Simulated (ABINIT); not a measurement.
ScSi:

```
Sc Si
1.0
     1.99696   -4.95349    0.00000
     1.99696    4.95349    0.00000
     0.00000    0.00000    3.66745
Sc Si
2 2
Direct
  0.86079 0.13921 0.25000
  0.13921 0.86079 0.75000
  0.58056 0.41944 0.25000
  0.41944 0.58056 0.75000
```

The cell is a database's computed one.

Base run:

```yaml
Program: ABINIT 10.8.3 (patched build)
Functional: PBEsol
Potentials_or_basis: PseudoDojo NC SR PBEsol v0.4.1 standard
Cutoff: 952 eV
k_mesh: 5 × 5 × 5
Occupations: fermi-dirac, width 0.05 eV
Spin: no spin polarisation
```

Its results: band gap on the k mesh none (metal or under the smearing width); pressure -3.1 GPa; largest force 0.062 eV/Å.

Problem. The run is repeated on the same cell with these changes: functional from PBEsol to LDA; potentials or basis from PseudoDojo NC SR PBEsol v0.4.1 standard to PseudoDojo NC SR LDA v0.4.1 standard. What comes out?

Solution. Band gap on the k mesh none (metal or under the smearing width); pressure -6.0 GPa; largest force 0.100 eV/Å.

Wall time of the runs with 4 atoms in the input: LDA single point, 2.4 min on one thread of Intel Xeon 6975P-C (Granite Rapids); PBEsol single point, 3.3 min on one thread of Arm Neoverse V1. The times give a sense of scale, and aren't a controlled comparison. The hosts were shared with other jobs.
